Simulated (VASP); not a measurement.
# Settings for BeSe: band structure

BeSe, F-43m (no. 216), 2 atoms in the cell. PBE, spin-orbit coupling; PAW potentials Se, Be (PBE set). VASP 6.6.1.

Wanted: band energies at the path's corners within 0.02 eV; smallest gap over path and mesh within 0.01 eV.

What the run is for: bands; Route: KPOINTS_OPT.

Caution: the series after EDIFF ran at its loose choice, so their scatter is partly unfinished convergence.

Band energies at the path's corners: the four highest filled and four next bands alone, counted from the valence top.

POSCAR:
```
BeSe
1.0
    0.0000000000      2.5350000000      2.5350000000
    2.5350000000      0.0000000000      2.5350000000
    2.5350000000      2.5350000000      0.0000000000
Se Be
1 1
Direct
    0.7500000000      0.7500000000      0.7500000000
    0.0000000000      0.0000000000      0.0000000000
```

The series start from Plane-wave cutoff (eV): 290; k-point mesh: 6 × 6 × 6; Electronic threshold (eV): 1e-6; Precision mode (PREC): Accurate; Bands in all (NBANDS): 32; Aspherical gradient terms in the spheres (LASPH): yes. Each series keeps the choices made before it, and each single choice may use up half of a tolerance.

## Plane-wave cutoff (eV)

| Plane-wave cutoff (eV) | Band energies at the path's corners, largest deviation (eV) | Smallest gap over path and mesh (eV) | Time (s) |
|---|---|---|---|
| 200 | 0.027 | 2.362 | 36 |
| 250 | 0.005 | 2.375 | 36 |
| 290 | 0.001 | 2.377 | 48 |
| 320 | 0.001 | 2.376 | 75 |
| 400 | 0.000 | 2.376 | 75 |
| 500 (reference) | 0.000 | 2.376 | 117 |

Chosen: 250, the loosest value from which every tighter one stays within half of the tolerance.

## k-point mesh

| k-point mesh | Band energies at the path's corners, largest deviation (eV) | Smallest gap over path and mesh (eV) | Time (s) |
|---|---|---|---|
| 3 × 3 × 3 | 0.050 | 2.334 | 27 |
| 4 × 4 × 4 | 0.015 | 2.364 | 28 |
| 5 × 5 × 5 | 0.005 | 2.372 | 29 |
| 6 × 6 × 6 | 0.002 | 2.375 | 36 |
| 8 × 8 × 8 | 0.000 | 2.376 | 50 |
| 9 × 9 × 9 (reference) | 0.000 | 2.377 | 55 |

Chosen: 5 × 5 × 5.

## Electronic threshold (eV)

| Electronic threshold (eV) | Band energies at the path's corners, largest deviation (eV) | Smallest gap over path and mesh (eV) |
|---|---|---|
| 0.001 | 0.002 | 2.373 |
| 0.0001 | 0.001 | 2.372 |
| 1e-5 | 0.000 | 2.372 |
| 1e-6 | 0.000 | 2.372 |
| 1e-7 (reference) | 0.000 | 2.373 |

Chosen: 0.001.

## Precision mode (PREC)

| Precision mode (PREC) | Band energies at the path's corners, largest deviation (eV) | Smallest gap over path and mesh (eV) |
|---|---|---|
| SingleN | 0.001 | 2.373 |
| Normal | 0.000 | 2.373 |
| Accurate (reference) | 0.000 | 2.373 |

Chosen: SingleN.

## Bands in all (NBANDS)

| Bands in all (NBANDS) | Band energies at the path's corners, largest deviation (eV) | Smallest gap over path and mesh (eV) |
|---|---|---|
| 12 | 0.085 | 2.367 |
| 14 | 0.007 | 2.368 |
| 16 | 0.006 | 2.368 |
| 20 | 0.005 | 2.370 |
| 32 | 0.002 | 2.373 |
| 52 (reference) | 0.000 | 2.374 |

Chosen: 20.

All of these runs have EDIFF = 0.001, as chosen above, so part of the differences may be unfinished self-consistency or another electronic state.

## Aspherical gradient terms in the spheres (LASPH)

| Aspherical gradient terms in the spheres (LASPH) | Band energies at the path's corners, largest deviation (eV) | Smallest gap over path and mesh (eV) | Time (s) |
|---|---|---|---|
| yes | 0.000 | 2.370 | 5.0 |
| no | 0.002 | 2.369 | 4.3 |

Chosen: yes; no other choice that stays within half of the tolerance saves 30 % of the time.

## All choices together

| Input | Band energies at the path's corners, largest deviation (eV) | Smallest gap over path and mesh (eV) |
|---|---|---|
| the program's defaults (naive) | 0.008 | 2.371 |
| chosen settings | 0.008 | 2.370 |
| reference settings throughout | 0.000 | 2.378 |

The tolerance is met.

## The input

INCAR:
```
SYSTEM = BeSe
ALGO = Normal ; EDIFF = 0.001
EFERMI = MIDGAP ; ENCUT = 250
GGA = PE ; GGA_COMPAT = .False.
ISMEAR = 0 ; LASPH = .True.
LCHARG = .False. ; LORBIT = 11
LREAL = .False. ; LSORBIT = .True.
LWAVE = .False. ; MAGMOM = 0 0 0 0 0 0
NBANDS = 20 ; NELM = 200
PREC = SingleN ; SIGMA = 0.03
```

KPOINTS:
```
Automatic mesh
0
Gamma
  5 5 5
  0 0 0
```

KPOINTS_OPT:
```
path GXWKGLUWLK,UX
5
line-mode
reciprocal
 0.0000000000  0.0000000000  0.0000000000  G
 0.5000000000  0.0000000000  0.5000000000  X

 0.5000000000  0.0000000000  0.5000000000  X
 0.5000000000  0.2500000000  0.7500000000  W

 0.5000000000  0.2500000000  0.7500000000  W
 0.3750000000  0.3750000000  0.7500000000  K

 0.3750000000  0.3750000000  0.7500000000  K
 0.0000000000  0.0000000000  0.0000000000  G

 0.0000000000  0.0000000000  0.0000000000  G
 0.5000000000  0.5000000000  0.5000000000  L

 0.5000000000  0.5000000000  0.5000000000  L
 0.6250000000  0.2500000000  0.6250000000  U

 0.6250000000  0.2500000000  0.6250000000  U
 0.5000000000  0.2500000000  0.7500000000  W

 0.5000000000  0.2500000000  0.7500000000  W
 0.5000000000  0.5000000000  0.5000000000  L

 0.5000000000  0.5000000000  0.5000000000  L
 0.3750000000  0.3750000000  0.7500000000  K

 0.6250000000  0.2500000000  0.6250000000  U
 0.5000000000  0.0000000000  0.5000000000  X
```

Commands:
```
cat potpaw_PBE.64/Se/POTCAR potpaw_PBE.64/Be/POTCAR > POTCAR
mpirun -np 1 vasp_ncl > vasp.out
```

The naive input happens to agree within the tolerance here, in 16 s.

Limits: PBE gaps are mostly well below measured ones; 5 points a segment give these numbers, but are too few to draw the bands.

The chosen input took VASP 6.6.1 5.0 s on 1 core (AMD EPYC 9R45 (Zen 5)), a shared host.
